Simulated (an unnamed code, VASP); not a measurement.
**Two plane-wave programs on GaP**

```
Ga P
1.0
     1.92086    1.10901    6.37338
    -1.92086    1.10901    6.37338
     0.00000   -2.21802    6.37338
Ga P
2 2
Direct
  0.43577 0.43577 0.43577
  0.56423 0.56423 0.56423
  0.05767 0.05767 0.05767
  0.94233 0.94233 0.94233
```

Measurements of this composition are mostly on another form, of space group No. 216.

Alike in both runs: functional r2SCAN; k mesh 9 × 9 × 9; occupations gaussian, width 0.02 eV; no spin polarisation.

The unnamed code relaxed the structure, and its values are those at the end. VASP's run is a single point on that final structure, the one shown.

|  | VASP | unnamed code |
| --- | --- | --- |
| version | VASP 6.6.1 | unnamed code |
| potentials or method | VASP PAW PBE potentials, release 64 (Ga_d, P) | scalar-relativistic, plane waves, PAW |
| plane-wave cutoff (eV) | 520 | 500 |
| valence electrons in the cell | 36 | 36 |

```csv
,VASP,unnamed code,unnamed code less VASP
gap on the k mesh at the Fermi level (eV),1.12,1.11,-0.010
least direct gap on the mesh (eV),1.59,1.59,0.000
pressure (GPa),-0.1,0.0,+0.14
rms of the force components (eV/Å),0.027,0.000,-0.0269
```

The functional is the same, so the differences come from potentials, cutoffs and numerics.

Caveats: the PAW data sets were made with another functional, which shifts forces and pressure a little (VASP); an odd mesh through Γ misses points on the zone boundary, where band edges often lie. r2SCAN opens gaps a little over a GGA but as a rule still falls short of measured ones.

How long it took:

- unnamed code: 190 s of wall time on 2 threads of an AMD EPYC (Zen 3), started by `dft run input.yaml --threads 2 --pin off --max-ram 5120MiB --backend cpu --events-out ev --progress --plain --runs-dir out`.

Each run was timed once on a shared host, so it is rough. The unnamed code's time covers its whole relaxation, of 5 steps. The unnamed code was a development build. These times show the scale of the cost.
